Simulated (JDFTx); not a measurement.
ZnPt:

```
Pt Zn
1.0
     2.86400    0.00000    0.00000
     0.00000    2.86400    0.00000
     0.00000    0.00000    3.51000
Pt Zn
1 1
Direct
  0.00000 0.00000 0.00000
  0.50000 0.50000 0.50000
```

| Property | Result |
| --- | --- |
| Program | JDFTx 1.7.0 (patched build) |
| Task | single point |
| Functional | PBEsol |
| Potentials or basis | PseudoDojo-SR-PBEsol-0.4.1-standard with smoothed tails |
| Cutoff | 1143 eV |
| Density cutoff | 9143 eV |
| k mesh | 9 × 9 × 8 |
| Occupations | fermi-dirac, width 0.05 eV |
| Spin | no spin polarisation |

On this cell: pressure -6.1 GPa; largest force under 0.003 eV/Å; band gap on the k mesh none (metal or under the smearing width).

The same run follows on a disturbed copy (atoms moved at random, drawn with an rms of 0.05 Å):

```
CELL_PARAMETERS angstrom
2.86400 0.00000 0.00000
0.00000 2.86400 0.00000
0.00000 0.00000 3.51000
ATOMIC_POSITIONS crystal
Pt 0.98336 0.00750 0.99367
Zn 0.48172 0.48618 0.49809
```

Problem. What changes?

Solution. The energy (extrapolated to zero smearing) moves by +4.0 meV/atom; pressure -5.8 GPa; largest force 0.258 eV/Å; band gap on the k mesh none (metal or under the smearing width).

Forces in eV/Å, atoms in the order of the input:
```
Pt  -0.019 -0.237  0.100
Zn   0.018  0.237 -0.100
```

Stress tensor (GPa, compression positive):
```
-5.63  0.02 -0.01
 0.02 -5.77 -0.14
-0.01 -0.14 -6.10
```

Run times: of two timed runs behind this (PBEsol single point; inputs of 2 atoms), the shorter took 3.6 min of wall time and the longer 16 min, on one thread of AMD EPYC 7R43 (Zen 3). Launch command: `jdftx -c 1 -i ZnPt.in -o ZnPt.out`. The hosts were shared, so the times are rough.
